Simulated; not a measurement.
Where the states of YPd3 lie

```cif
data_structure
_symmetry_space_group_name_H-M 'Pm-3m'
_symmetry_Int_Tables_number 221
_cell_length_a 4.0680
_cell_length_b 4.0680
_cell_length_c 4.0680
_cell_angle_alpha 90.000
_cell_angle_beta 90.000
_cell_angle_gamma 90.000
_cell_volume 67.32
loop_
_atom_site_label
_atom_site_type_symbol
_atom_site_symmetry_multiplicity
_atom_site_Wyckoff_symbol
_atom_site_fract_x
_atom_site_fract_y
_atom_site_fract_z
_atom_site_occupancy
Y1 Y 1 a 0.00000 0.00000 0.00000 1
Pd1 Pd 3 c 0.00000 0.50000 0.50000 1
```

The runs use the primitive cell with vectors (4.068, 0.000, 0.000), (0.000, 4.068, 0.000), (0.000, 0.000, 4.068) Å, to which the k mesh refers.

It takes space group Pm-3m (No. 221, cubic). The conventional cell has a = 4.068 Å, b = 4.068 Å, c = 4.068 Å, α = 90.00°, β = 90.00°, γ = 90.00°. Y (site symmetry m-3m) is surrounded by 12 Pd at 2.88 Å. Pd (site symmetry 4/mmm) has 4 Y at 2.88 Å and 8 Pd at 2.88 Å as nearest neighbours.

The cell comes from COD entry 1522384, which wasn't checked; take it as a given geometry.

Spin polarisation is left out, and whether a magnetic state lies lower isn't shown here.

Level of theory: DFT, PBE, all-electron LAPW, scalar-relativistic.

Sampling and basis: a Γ-centred 8×8×8 k mesh, Fermi–Dirac smearing of 0.05 eV, basis error target 1 meV/atom, no spin polarisation.

States per eV and cell, averaged over 0.6 eV, from -6.4 to 4.8 eV, with energies (bin centres) from the Fermi level; empty bins are left out. The partial columns, the largest 5 alone, are projections on Löwdin-orthogonalised atomic shells (those that the program's projection atoms carry: the occupied ones and, for some elements, an empty d or f shell; other empty shells have no column), summed over atoms of an element. Weights on diffuse s and p shells depend on that basis and aren't pure angular character.

```json
{"E (eV)": "-6.2", "total": "0.04", "Pd 4d": "0.00", "Y 4d": "0.00", "Y 5s": "0.04", "Y 4p": "0.00", "Pd 4s": "0.00"}
{"E (eV)": "-5.6", "total": "0.25", "Pd 4d": "0.01", "Y 4d": "0.01", "Y 5s": "0.21", "Y 4p": "0.00", "Pd 4s": "0.01"}
{"E (eV)": "-5.0", "total": "0.49", "Pd 4d": "0.06", "Y 4d": "0.03", "Y 5s": "0.34", "Y 4p": "0.00", "Pd 4s": "0.02"}
{"E (eV)": "-4.4", "total": "3.64", "Pd 4d": "2.40", "Y 4d": "0.55", "Y 5s": "0.46", "Y 4p": "0.01", "Pd 4s": "0.04"}
{"E (eV)": "-3.8", "total": "10.15", "Pd 4d": "8.50", "Y 4d": "1.00", "Y 5s": "0.39", "Y 4p": "0.03", "Pd 4s": "0.03"}
{"E (eV)": "-3.2", "total": "7.18", "Pd 4d": "6.58", "Y 4d": "0.42", "Y 5s": "0.05", "Y 4p": "0.03", "Pd 4s": "0.00"}
{"E (eV)": "-2.6", "total": "6.75", "Pd 4d": "6.15", "Y 4d": "0.30", "Y 5s": "0.11", "Y 4p": "0.03", "Pd 4s": "0.00"}
{"E (eV)": "-2.0", "total": "10.52", "Pd 4d": "9.50", "Y 4d": "0.64", "Y 5s": "0.09", "Y 4p": "0.03", "Pd 4s": "0.01"}
{"E (eV)": "-1.4", "total": "8.63", "Pd 4d": "7.74", "Y 4d": "0.55", "Y 5s": "0.05", "Y 4p": "0.01", "Pd 4s": "0.00"}
{"E (eV)": "-0.8", "total": "3.78", "Pd 4d": "3.30", "Y 4d": "0.21", "Y 5s": "0.12", "Y 4p": "0.00", "Pd 4s": "0.00"}
{"E (eV)": "-0.2", "total": "3.76", "Pd 4d": "2.67", "Y 4d": "0.52", "Y 5s": "0.33", "Y 4p": "0.00", "Pd 4s": "0.00"}
{"E (eV)": "0.4", "total": "0.89", "Pd 4d": "0.19", "Y 4d": "0.32", "Y 5s": "0.20", "Y 4p": "0.00", "Pd 4s": "0.00"}
{"E (eV)": "1.0", "total": "0.36", "Pd 4d": "0.04", "Y 4d": "0.13", "Y 5s": "0.06", "Y 4p": "0.00", "Pd 4s": "0.00"}
{"E (eV)": "1.6", "total": "0.13", "Pd 4d": "0.01", "Y 4d": "0.05", "Y 5s": "0.01", "Y 4p": "0.00", "Pd 4s": "0.00"}
{"E (eV)": "2.2", "total": "4.36", "Pd 4d": "0.69", "Y 4d": "1.64", "Y 5s": "0.06", "Y 4p": "0.00", "Pd 4s": "0.01"}
{"E (eV)": "2.8", "total": "5.09", "Pd 4d": "0.93", "Y 4d": "3.47", "Y 5s": "0.04", "Y 4p": "0.00", "Pd 4s": "0.01"}
{"E (eV)": "3.4", "total": "2.13", "Pd 4d": "0.31", "Y 4d": "1.59", "Y 5s": "0.00", "Y 4p": "0.00", "Pd 4s": "0.00"}
{"E (eV)": "4.0", "total": "0.98", "Pd 4d": "0.12", "Y 4d": "0.73", "Y 5s": "0.01", "Y 4p": "0.00", "Pd 4s": "0.00"}
{"E (eV)": "4.6", "total": "1.47", "Pd 4d": "0.10", "Y 4d": "0.93", "Y 5s": "0.09", "Y 4p": "0.00", "Pd 4s": "0.00"}
```

Q: Which of the resolved shells contributes most within 0.3 eV of the Fermi level?

A: Pd 4d, with 58 % of all states there; Y 4d follows with 20 %.

Q: Where is the centre of the filled Pd 4d states between -14 eV and the top of the filled states?

A: -2.41 eV from the Fermi level.

A run of the calculation behind this (4 atoms in its input) needed 52 s of wall time on one thread (processor not recorded). The program was a development build.
